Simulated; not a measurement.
# Property card for SbS

Level of theory: DFT r2SCAN, scalar-relativistic, plane waves, PAW.

Plane waves to 500 eV, a k mesh through Γ of 12×8×4 on the computed 4-atom cell and Gaussian smearing (0.10 eV); no spin polarisation.

The structure is relaxed at this level of theory with its symmetry kept. Whether it is the stable form of this composition wasn't checked.

Symmetry: P-1, No. 2, triclinic system. The conventional cell has a = 4.019 Å, b = 4.859 Å, c = 10.322 Å, α = 94.93°, β = 92.63°, γ = 90.05°. Sb (site symmetry 1) has 1 S at 2.39 Å as nearest neighbours. Around S (site symmetry 1) lie 1 Sb at 2.39 Å.

```json
{
 "Volume per atom": "50.15 Å³",
 "Formation energy from the elements' standard states (uncorrected)": "-0.030 eV/atom",
 "Generalised Kohn–Sham band gap": "none (metal)",
 "Density of states at the Fermi level": "1.13 states/eV per cell",
 "Löwdin character within 0.5 eV of the Fermi level": "Sb 5p 59 %, S 3p 31 %",
 "Bader charges (e)": "Sb (2 in the cell) 0.79, S (2 in the cell) -0.79"
}
```

Spin-orbit coupling is left out, which matters for the bands of heavy elements. The cell holds layers, and where no dispersion correction was added their binding is poorly described.

Cost: 1 run of about 5.2 core-minutes, on Intel Xeon Platinum 8488C (Sapphire Rapids) (shared hosts).